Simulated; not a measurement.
# KYO2 (R-3m): a series of runs

Aim: see how the results for KYO2 move with the level of theory and the settings. Levels: PBEsol+U, RPBE. Tasks: electric field gradients, density of states.

All numbers are computed with an electronic-structure code; they aren't measurements. Logs are shortened: lines on timing, memory, paths and dates and some standing lists are left out, and cuts for length are marked.

## (1) The crystal as given

The structure is trigonal, space group R-3m (No. 166). The conventional cell has a = 3.456 Å, b = 3.456 Å, c = 18.582 Å, α = 90.00°, β = 90.00°, γ = 120.00°. Y (site symmetry -3m) is surrounded by 6 O at 2.30 Å. Around K (site symmetry -3m) lie 6 O at 2.79 Å. O (site symmetry 3m) is surrounded by 3 Y at 2.30 Å.

The cell comes from a database or a generator and needn't be the stable form of this composition.

## (2) Electric field gradients, PBEsol+U, spin-orbit coupling, no magnetisation

input.yaml reads:

```yaml
crystal:
  lattice: { a: 3.45649583, b: 3.45649583, c: 18.58228692, alpha: 90.0, beta: 90.0, gamma: 120.0 }
  space_group: 166
  reduce_to_primitive: true
  atoms:
    - { symbol: "Y", wyckoff: "3b", position: [0.6666666667, 0.3333333333, 0.8333333333] }
    - { symbol: K, wyckoff: "3a", position: [0.0, 0.0, 0.0] }
    - { symbol: O, wyckoff: "6c", position: [0.0, 0.0, 0.77127311] }
hamiltonian:
  xc: pbesol
  pseudopotentials: { kind: paw_fr }
  hubbard: { sites: [{ species: "Y", l: d, u_eff: 7.0 }], double_counting: amf }
magnetization:
  noncollinear: true
  spin_orbit: true
kpoints:
  mp_grid: { grid: [9, 9, 9] }
scf:
  occupations: { method: fermi_dirac, width: 0.05 }
output:
  forces: true
  stress: true
  eigenvalues: true
  efg: {}
  write_density: true
  write_potential: true
  elf: true
  volumetric_format: npy
```

Potentials or basis: built-in PAW.

The run is started by

```bash
dft run input.yaml --threads 2 --pin off --max-ram 5120MiB --backend cpu --events-out ev --progress --plain --runs-dir out
```

Log:

```text
Warning: RAYON_NUM_THREADS=2 ignored (pool sized by the plan → 2); use --threads N
crystal.space_group: 166 is read as R-3m (hexagonal axes, obverse): the typed cell holds Y3K3O6 (Y 3b, K 3a, O 6c). Least distances (Å): Y–Y 3.456, Y–K 3.684, Y–O 2.305, K–K 3.456, K–O 2.786, O–O 3.050
crystal.space_group generates its sites in this order, which a site index counts, at these fractional coordinates of the primitive cell where crystal.reduce_to_primitive is true, and else of the cell that is read (crystal.supercell repeats the list replica by replica, and crystal.defects acts on that): 0: Y [0.500000, 0.500000, 0.500000]; 1: K [0.000000, 0.000000, 0.000000]; 2: O [0.771273, 0.771273, 0.771273]; 3: O [0.228727, 0.228727, 0.228727];
basis.fft_grid_basis auto: the FFT boxes are laid along the combinations [[1, -1, 0], [0, 1, 0], [0, -1, 1]] of the cell's own vectors, 3.456, 6.508 and 3.456 Å long. The dense box has 24×45×24 points. Along the cell's own vectors, as sized, it would have 45×45×45, 3.52 times as many. Of the 12 symmetry operations that the crystal satisfies within crystal.symmetry.tolerance (time reversal apart; of a slab, those that keep its plane) the dense box along the cell's own vectors carries 12, and the one as laid loses 8 of those. basis.fft_grid_basis: typed keeps the cell's own vectors: state it where this run's energies or levels are differenced outside the engine with another run's, or held beside a run that keeps those vectors. Those combinations have planes normal to reciprocal vector 3, as the cell's own vectors have. Each planar average written beside output.write_density, output.write_potential has a row for each plane of the box: 24. The volumetric files lie along those combinations, not along the cell's own vectors: a cube or XSF file states them, and fields.json those of NumPy files.
Y: projections on atomic orbitals take those of the free atom [Ar 3d10] 4s2 4p6 4d1 5s2, of charge +0.00 (hamiltonian.pseudopotentials.projection_atoms); the dataset's partial waves leave at most 1.6e-8 of an orbital's norm unspanned inside its sphere
K: projections on atomic orbitals take those of the free atom [Ne] 3s2 3p6 4s1, of charge +0.00 (hamiltonian.pseudopotentials.projection_atoms); the dataset's partial waves leave at most 5.3e-11 of an orbital's norm unspanned inside its sphere
O: projections on atomic orbitals take those of the free atom [He] 2s2 2p4, of charge +0.00 (hamiltonian.pseudopotentials.projection_atoms); the dataset's partial waves leave at most 1.5e-11 of an orbital's norm unspanned inside its sphere
Engine: dft, aarch64-unknown-linux-gnu
Pseudopotentials: kind: paw_fr
Pseudopotential: Y, paw_fr, valence charge 11, recommended cutoff 420 eV (normal), Y.paw#standard-fr
Pseudopotential: K, paw_fr, valence charge 9, recommended cutoff 420 eV (normal), K.paw#standard-fr
Pseudopotential: O, paw_fr, valence charge 6, recommended cutoff 420 eV (normal), O.paw#standard-fr
Functional definition: PBEsol
  exchange = pbesol_x
  correlation = pbesol_c
non-collinear run that drives no moment, with spin-orbit: no starting moment large enough to seed its density (crystal.atoms[].spin), no starting occupations that ask for one, no magnetisation constraint and no magnetic field, so the semilocal B_xc is pinned to zero
Crystal: 4 atoms, lattice volume = 64.089 Å³
Basis set: ecut = 420 eV, 1245 PW (Γ), FFT grids on a1−a2, a2, −a2+a3, exchange–correlation on 48×90×48 points (8 copies of the dense FFT grid, shifted against one another)
Bands: 40, of which v1, the nominal top of the filled ones, is band 32 counted from 1 (31 counted from 0)
Symmetry: 12 space group operations + 12 with time reversal
Magnetic group: BNS 166.98 (UNI 1328), of the structure as read, at distance tolerance 4.0e-5 Å
k-points: 85 of 729
Projection manifold: j_resolved (fully-relativistic pseudo-atomic orbitals)
Non-local potential: Y, projectors of the file, l = 0: 3, l = 1: 4, l = 2: 4, l = 3: 2
Non-local potential: K, projectors of the file, l = 0: 3, l = 1: 4, l = 2: 4
Non-local potential: O, projectors of the file, l = 0: 2, l = 1: 4, l = 2: 2
PAW form: soft (Blöchl's): semilocal exchange-correlation on the pseudo side does not see the compensation charge
PAW frozen core: Y, regenerated for the run's functional, and the local potential with it (the file was generated under x = pbe(κ = 0.804, μ = 0.2195149727645171), c = pbe(β = 0.06672455060314922))
PAW frozen core: K, regenerated for the run's functional, and the local potential with it (the file was generated under x = pbe(κ = 0.804, μ = 0.2195149727645171), c = pbe(β = 0.06672455060314922))
PAW frozen core: O, regenerated for the run's functional, and the local potential with it (the file was generated under x = pbe(κ = 0.804, μ = 0.2195149727645171), c = pbe(β = 0.06672455060314922))
PAW one-centre angular grid: Y, 590 points (default); XC on 64 Gauss nodes
PAW one-centre angular grid: K, 110 points (default); XC on 64 Gauss nodes
PAW one-centre angular grid: O, 110 points (default); XC on 64 Gauss nodes
Initial density: superposition of atomic densities (chi_scale 0.1, normalization cell, long waves kept (reshape's long-wave potential 0.16 eV rms))
Initial wavefunctions: pseudopotential atomic-orbital guess
Functional: x = pbesol(κ = 0.804, μ = 0.12345679012345678), c = pbesol(β = 0.046)
SCF iter   1: F=—  HF=-6440.264755 eV  |F-HF|=—  |Δ(HF+E_count)|=         —  Δρ=7.08e-2  dr2=2.50e0  dr2_m=0.00e0 (ungated)  ethr=3.10e-3  |M|=0.00e0 ∫|m|=0.00e0 μB  |m|>n=0.0e0 m-floor=0.0e0 τ_xc=0.0e0  β_m=0.30  ⟨swp⟩=7.9  Hψ=17887  notcnv=0  defer=4
preconditioner: auto → none  [insulator: Δε(μ)=2.950 eV  Ē_g=15.510 eV  σ=0.050 eV  W_gap=1.00  n_scr=16 (ndim 8)  ℏωp=24.5 eV  f_vac=0.000  D(μ)=0.00/eV (n_scr^D=0)  ε∞_Penn≈3.5]
SCF iter   2: F=—  HF=-6439.759838 eV  |F-HF|=—  |Δ(HF+E_count)|=   5.05e-1  Δρ=2.36e-2  dr2=4.09e-1  dr2_m=0.00e0 (ungated)  ethr=3.10e-3  |M|=0.00e0 ∫|m|=0.00e0 μB  |m|>n=0.0e0 m-floor=0.0e0 τ_xc=0.0e0  β_m=0.33  ⟨swp⟩=2.5  Hψ=6351  notcnv=0  defer=264
SCF iter   3: F=—  HF=-6439.746598 eV  |F-HF|=—  |Δ(HF+E_count)|=   1.32e-2  Δρ=1.62e-2  dr2=1.27e-1  dr2_m=0.00e0 (ungated)  ethr=1.28e-3  |M|=0.00e0 ∫|m|=0.00e0 μB  |m|>n=0.0e0 m-floor=0.0e0 τ_xc=0.0e0  β_m=0.51  ⟨swp⟩=2.2  Hψ=4774  notcnv=0  defer=262
SCF iter   4: F=—  HF=-6439.796192 eV  |F-HF|=—  |Δ(HF+E_count)|=   4.96e-2  Δρ=2.97e-3  dr2=5.17e-3  dr2_m=0.00e0 (ungated)  ethr=3.97e-4  |M|=0.00e0 ∫|m|=0.00e0 μB  |m|>n=0.0e0 m-floor=0.0e0 τ_xc=0.0e0  β_m=0.56  ⟨swp⟩=2.1  Hψ=6094  notcnv=0  defer=262
SCF iter   5: F=—  HF=-6439.799900 eV  |F-HF|=—  |Δ(HF+E_count)|=   3.71e-3  Δρ=6.88e-4  dr2=5.50e-4  dr2_m=0.00e0 (ungated)  ethr=1.62e-5  |M|=0.00e0 ∫|m|=0.00e0 μB  |m|>n=0.0e0 m-floor=0.0e0 τ_xc=0.0e0  β_m=0.54  ⟨swp⟩=2.1  Hψ=5280  notcnv=0  defer=262
SCF iter   6: F=—  HF=-6439.800045 eV  |F-HF|=—  |Δ(HF+E_count)|=   1.45e-4  Δρ=2.33e-4  dr2=1.15e-5  dr2_m=0.00e0 (ungated)  ethr=1.72e-6  |M|=0.00e0 ∫|m|=0.00e0 μB  |m|>n=0.0e0 m-floor=0.0e0 τ_xc=0.0e0  β_m=0.76  ⟨swp⟩=2.3  Hψ=4640  notcnv=0  defer=262
SCF iter   7: F=—  HF=-6439.800081 eV  |F-HF|=—  |Δ(HF+E_count)|=   3.59e-5  Δρ=4.14e-5  dr2=1.27e-6  dr2_m=0.00e0 (ungated)  ethr=3.59e-8  |M|=0.00e0 ∫|m|=0.00e0 μB  |m|>n=0.0e0 m-floor=0.0e0 τ_xc=0.0e0  β_m=0.78  ⟨swp⟩=2.0  Hψ=5522  notcnv=0  defer=262
SCF iter   8: F=-6439.800081 eV  HF=-6439.800081 eV  |F-HF|=4.59e-9  |Δ(HF+E_count)|=   1.14e-7  Δρ=5.97e-6  dr2=1.80e-8  dr2_m=0.00e0 (ungated)  ethr=3.13e-10  |M|=0.00e0 ∫|m|=0.00e0 μB  |m|>n=0.0e0 m-floor=0.0e0 τ_xc=0.0e0  ⟨swp⟩=13.1  Hψ=24774  notcnv=0
SCF 1 converged in 8 iterations: F = -6439.800081 eV  dr2 = 1.80e-8
SCF converged after 8 iterations
Magnetization: |M| = 0.0000 μB,  M = (+0.0000, +0.0000, +0.0000) μB
Absolute magnetization: 0.0000 μB (∫|m|)
  site 0: m = (+0.0000, +0.0000, +0.0000) μB, |m| = 0.0000 μB  (R = 0.95 Å)
  site 1: m = (+0.0000, +0.0000, +0.0000) μB, |m| = 0.0000 μB  (R = 1.15 Å)
  site 2: m = (+0.0000, +0.0000, +0.0000) μB, |m| = 0.0000 μB  (R = 0.95 Å)
  site 3: m = (+0.0000, +0.0000, +0.0000) μB, |m| = 0.0000 μB  (R = 0.95 Å)
Free energy (F): -6439.800081 eV
Harris-Foulkes:  -6439.800081 eV  (|F-HF|=4.59e-9)
Internal energy: -6439.800081 eV  (E = F + TS)
E sigma→0 (E₀):  -6439.800081 eV
Fermi energy:    9.222246 eV
--- Per-component energies (eV) ---
  E_band       = -168.463514
  E_kinetic    = 911.395821
  E_local      = -1751.143239  (includes V_loc(G=0)·N_el)
  E_nonlocal   = 160.812029
  E_hartree    = 609.382941
  E_xc         = -454.344776
  E_vxc        = -553.401528  (∫ρ·V_xc dr)
  E_hubbard    = -0.078664  (on-site DFT+U / exact-exchange correction)
  E_vhub       = -0.157302  (the Hubbard potential's part of the band-sum identity)
  E_paw        = -3840.052847  (= ΣΔE_a)
  E_vpaw       = -154.742236  (= ΣTr[D̂ρ^β])
  E_aug_tail   = 0.004845  (compensation charges beyond the density's cutoff)
  E_ewald      = -2076.104351
  E_core_change = 0.328161  (= ΣΔE_core)
  E_smearing   = -0.000000  (= −TS)
  E_closure    = -0.000000  (closes the sum)
  Σ components = -6439.800081   (vs F -6439.800081, Δ=0.00e0)
DFT+U double counting: amf (around mean field; hamiltonian.hubbard.double_counting)
--- Hubbard shell moments (per corrected site; Tr N, ν in electrons; μ in μ_B) ---
  shell 0: Tr N=1.7092  μ_S=(-0.0000, +0.0000, +0.0000)  μ_L=(-0.0000, +0.0000, -0.0000)  μ=(-0.0000, +0.0000, +0.0000)  ν=0.0011 (axis n/a)
--- Forces (eV/Å), atoms counted from 1 ---
  atom   1  Y      0.00000000     0.00000000     0.00000000
  atom   2  K     -0.00000000     0.00000000     0.00000000
  atom   3  O      0.00000000     0.00000000     0.10091345
  atom   4  O     -0.00000000    -0.00000000    -0.10091345
  max |Σ_I F_I| component: 1.45e-19 eV/Å
--- Stress (GPa, compression-positive) ---
       -1.913027      -0.000000      -0.000000
       -0.000000      -1.913027       0.000000
       -0.000000       0.000000      -1.932257
  P = ⅓ Tr σ = -1.9194 GPa (-19.194 kbar)
--- PAW observables at the nuclei: V_zz in 10²¹ V/m², potentials from the cell's mean, atoms counted from 1 ---
  atom   1  Y  V_zz =    +8.283896   η = 0.0000   by run symmetry: allowed
            electrostatic potential = -5716.965738 V   contact ρ = none
  atom   2  K  V_zz =    -3.696743   η = 0.0000   by run symmetry: allowed
            electrostatic potential = -2068.233313 V   contact ρ = none
  atom   3  O  V_zz =    +0.044086   η = 0.0000   by run symmetry: allowed
            electrostatic potential = -624.176477 V   contact ρ = none
  atom   4  O  V_zz =    +0.044086   η = 0.0000   by run symmetry: allowed
            electrostatic potential = -624.176477 V   contact ρ = none
--- Band table (eV; the first three rows and the last of 85) ---
  k-point 0: bands = ["-32.1855", "-32.1855", "-21.1324", "-21.1324", "-13.3347", "-13.3347", "-12.0200", "-12.0200", "-11.4787", "-11.4787", "-8.3321", "-8.3321", "-7.3296", "-7.3296", "-4.5490", "-4.5490", "-4.3011", "-4.3011", "-4.2558", "-4.2558", "4.6603", "4.6603", "5.2166", "5.2166", "5.2249", "5.2249", "6.8777", "6.8777", "7.0788", "7.0788", "7.1224", "7.1224", "11.2696", "11.2696", "13.3968", "13.3968", "13.4275", "13.4275", "13.4445", "13.4445"]
  k-point 1: bands = ["-32.1764", "-32.1764", "-21.1180", "-21.1180", "-13.3374", "-13.3374", "-12.0731", "-12.0731", "-11.5870", "-11.5870", "-8.1571", "-8.1571", "-7.4128", "-7.4128", "-4.5939", "-4.5939", "-4.3491", "-4.3491", "-4.2990", "-4.2990", "4.8266", "4.8266", "5.2679", "5.2679", "5.3029", "5.3029", "6.7082", "6.7082", "6.9037", "6.9037", "7.0155", "7.0155", "11.7030", "11.7030", "13.1776", "13.1776", "13.6691", "13.6691", "13.7032", "13.7032"]
  k-point 2: bands = ["-32.1526", "-32.1526", "-21.0818", "-21.0818", "-13.3814", "-13.3814", "-12.2158", "-12.2158", "-11.7366", "-11.7366", "-7.8829", "-7.8829", "-7.5400", "-7.5400", "-4.7362", "-4.7362", "-4.4611", "-4.4611", "-4.3550", "-4.3550", "5.0788", "5.0788", "5.4147", "5.4147", "5.4894", "5.4894", "6.0753", "6.0753", "6.8330", "6.8330", "6.9627", "6.9627", "12.4546", "12.4546", "12.8305", "12.8305", "14.0440", "14.0440", "14.3104", "14.3104"]
  k-point 84: bands = ["-32.1765", "-32.1765", "-21.1228", "-21.1228", "-13.3293", "-13.3293", "-12.0649", "-12.0649", "-11.5881", "-11.5881", "-8.2860", "-8.2860", "-7.2796", "-7.2796", "-4.6007", "-4.6007", "-4.3573", "-4.3573", "-4.3005", "-4.3005", "5.1011", "5.1011", "5.1725", "5.1725", "5.3376", "5.3376", "6.4763", "6.4763", "6.7895", "6.7895", "6.9539", "6.9539", "12.4000", "12.4000", "13.0058", "13.0058", "13.3899", "13.3899", "13.8069", "13.8069"]
Occupation matrices written to <dir>
```

Wall time 85 s (2 threads of Arm Neoverse N1, shared host); peak memory 1.1 GiB.

What came out:

| Quantity | Value |
| --- | --- |
| Free energy | -6439.8001 eV |
| Pressure | -1.9 GPa |
| Largest force | 0.101 eV/Å |
| Band gap on the k mesh | 4.15 eV, direct |

Forces on the atoms (eV/Å):
```
Y    0.000  0.000  0.000
K    0.000  0.000  0.000
O    0.000  0.000  0.101
O    0.000  0.000 -0.101
```

Caveat: odd divisions of the mesh miss points on the zone boundary, where band edges often lie, so the gap on the mesh can be too wide; the pressure holds a Pulay correction of +0.4 GPa for the finite cutoff; the PAW data sets come from PBE, with cores solved anew for the run's functional, which leaves a small shift of forces and pressure. A k mesh can miss the band edges.

## (3) Density of states, RPBE, spin-orbit coupling, no magnetisation

input.yaml: that of step 2 with these lines changed.

```diff
@@ -9,5 +9,4 @@
 hamiltonian:
-  xc: pbesol
+  xc: rpbe
   pseudopotentials: { kind: paw_fr }
-  hubbard: { sites: [{ species: "Y", l: d, u_eff: 7.0 }], double_counting: amf }
 magnetization:
@@ -18,3 +17,4 @@
 scf:
-  occupations: { method: fermi_dirac, width: 0.05 }
+  occupations: { method: tetrahedron }
+  n_extra_bands: 10
 output:
@@ -22,4 +22,3 @@
   stress: true
-  eigenvalues: true
-  efg: {}
+  dos: { projected: false, de: 0.05, nscf_kmesh: { grid: [14, 14, 14] } }
   write_density: true
```

Potentials or basis: built-in PAW.

The run is started by

```bash
dft run input.yaml --threads 2 --pin off --max-ram 5120MiB --backend cpu --events-out ev --progress --plain --runs-dir out
```

Run time: 2.2 min. Hardware: 2 threads of Arm Neoverse N1, shared host; peak memory 1.1 GiB.

The run converged. Its results:

* Free energy: -6542.5124 eV
* Pressure: 5.2 GPa
* Largest force: 0.145 eV/Å
* Band gap on the k mesh: 4.21 eV, indirect (least direct gap 4.45 eV)

Forces on the atoms (eV/Å):
```
Y    0.000  0.000  0.000
K    0.000  0.000  0.000
O    0.000  0.000 -0.145
O    0.000  0.000  0.145
```

Levels at points of the mesh, in eV from the valence-band top:
| k point | band 29 | band 30 | band 31 | band 32 | band 33 | band 34 | band 35 | band 36 |
| --- | --- | --- | --- | --- | --- | --- | --- | --- |
| (0.00, 0.00, 0.00) | -0.04 | -0.04 | 0.00 | 0.00 | 4.49 | 4.49 | 6.16 | 6.16 |

States per cell in windows of 1 eV (zero at the valence-band top; states under -8 eV left out):
```csv
from (eV),total
-8.0,0.00
-7.0,0.00
-6.0,0.00
-5.0,0.00
-4.0,0.00
-3.0,0.95
-2.0,5.10
-1.0,5.94
0.0,0.02
1.0,0.00
2.0,0.00
3.0,0.00
4.0,0.51
5.0,1.80
6.0,2.93
7.0,3.00
```

Caveat: odd divisions of the mesh miss points on the zone boundary, where band edges often lie, so the gap on the mesh can be too wide; the pressure holds a Pulay correction of +0.3 GPa for the finite cutoff; the PAW data sets come from PBE, with cores solved anew for the run's functional, which leaves a small shift of forces and pressure; with tetrahedron occupations forces and stress needn't match the slope of the energy. Expect the measured gap to be larger: semilocal functionals such as RPBE lack the derivative discontinuity.

## (4) The reference run

An earlier run on the cell as given: functional PBE; potentials or basis built-in PAW; cutoff 420 eV (not typed: the program's choice for these potentials); k mesh 9 × 9 × 9; occupations fermi-dirac, width 0.05 eV; no spin polarisation.

* Pressure: 2.0 GPa
* Largest force: 0.069 eV/Å
* Band gap on the k mesh: 4.11 eV, indirect (least direct gap 4.30 eV)

## (5) Overview

```tsv
task	level	spin	U	smearing	double counting	hubbard projectors	gap on the mesh (eV)	pressure (GPa)	largest force (eV/Å)
electric field gradients	PBEsol+U	SOC, no magnetisation	Y d U = 7 eV	fermi-dirac 0.05 eV	amf	ortho-atomic (the default)	4.15	-1.9	0.10
density of states	RPBE	SOC, no magnetisation	-	tetrahedron	-	-	4.21	5.2	0.14
single point	PBE	off	-	fermi-dirac 0.05 eV	-	-	4.11	2.0	0.07
```

Alike in all rows: potentials or basis built-in PAW; cell as given; k mesh 9 × 9 × 9; cutoff (eV) 420.

The pressure there spans -1.9 GPa (PBEsol+U) to 5.2 GPa (RPBE); a positive pressure means that this level wants a larger cell, a negative one a smaller.

Caveats: odd divisions of the mesh miss points on the zone boundary, where band edges often lie, so the gap on the mesh can be too wide; the PAW data sets come from PBE, with cores solved anew for the run's functional, which leaves a small shift of forces and pressure (some runs); with tetrahedron occupations forces and stress needn't match the slope of the energy (some runs).

Absolute energies hang on the potentials; compare differences alone.
